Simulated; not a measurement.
Method: DFT PBE, scalar-relativistic, plane waves, PAW. Settings: cutoff 420 eV, Γ-centred meshes spaced at most about 0.3 Å⁻¹, and about 0.25 Å⁻¹ or finer for metals (2π included), Gaussian smearing. No spin polarisation.

Each guess is relaxed in cell and atoms at zero pressure, on a coarse mesh first where it starts far from rest and then on a converged one. The steps can't lower the symmetry of the start, but it can rise. Energies are static (0 K, no zero-point motion).

Two unrelaxed guesses for LaHg:

A.

```cif
data_structure
_symmetry_space_group_name_H-M 'Fm-3m'
_symmetry_Int_Tables_number 225
_cell_length_a 6.1077
_cell_length_b 6.1077
_cell_length_c 6.1077
_cell_angle_alpha 90.000
_cell_angle_beta 90.000
_cell_angle_gamma 90.000
_cell_volume 227.85
loop_
_atom_site_label
_atom_site_type_symbol
_atom_site_symmetry_multiplicity
_atom_site_Wyckoff_symbol
_atom_site_fract_x
_atom_site_fract_y
_atom_site_fract_z
_atom_site_occupancy
La1 La 4 b 0.50000 0.00000 0.00000 1
Hg1 Hg 4 a 0.00000 0.00000 0.00000 1
```

B.

```cif
data_structure
_symmetry_space_group_name_H-M 'Fm-3m'
_symmetry_Int_Tables_number 225
_cell_length_a 6.1796
_cell_length_b 6.1796
_cell_length_c 6.1796
_cell_angle_alpha 90.000
_cell_angle_beta 90.000
_cell_angle_gamma 90.000
_cell_volume 235.99
loop_
_atom_site_label
_atom_site_type_symbol
_atom_site_symmetry_multiplicity
_atom_site_Wyckoff_symbol
_atom_site_fract_x
_atom_site_fract_y
_atom_site_fract_z
_atom_site_occupancy
La1 La 4 a 0.00000 0.00000 0.00000 1
Hg1 Hg 4 b 0.50000 0.00000 0.00000 1
```

Question: Where do they end, and which end is lower?

Answer: Both fall into one structure. A: Fm-3m at 28.5 Å³/atom → Fm-3m (rock salt type) at 34.6 Å³/atom; B: Fm-3m at 29.5 Å³/atom → Fm-3m (rock salt type) at 34.6 Å³/atom. Conventional cell: a = 6.517 Å. La is surrounded by 6 Hg at 3.26 Å; Hg is surrounded by 6 La at 3.26 Å.

```yaml
crystal:
  lattice:
    - [0.00000, 3.25857, 3.25857]
    - [3.25857, 0.00000, 3.25857]
    - [3.25857, 3.25857, 0.00000]
  atoms:
    - { symbol: La, position: [0.00000, 0.00000, 0.00000] }
    - { symbol: Hg, position: [0.50000, 0.50000, 0.50000] }
```

Ends held by symmetry can be saddle points. This end isn't the lowest form computed: that has the caesium chloride type, space group Pm-3m (No. 221), is reached from a Materials Project cell and lies 254 meV/atom below it. These runs have no spin–orbit coupling, which can matter for Hg. Some structure types and database cells were kept out of the candidates from the start, so a known form may be missing.
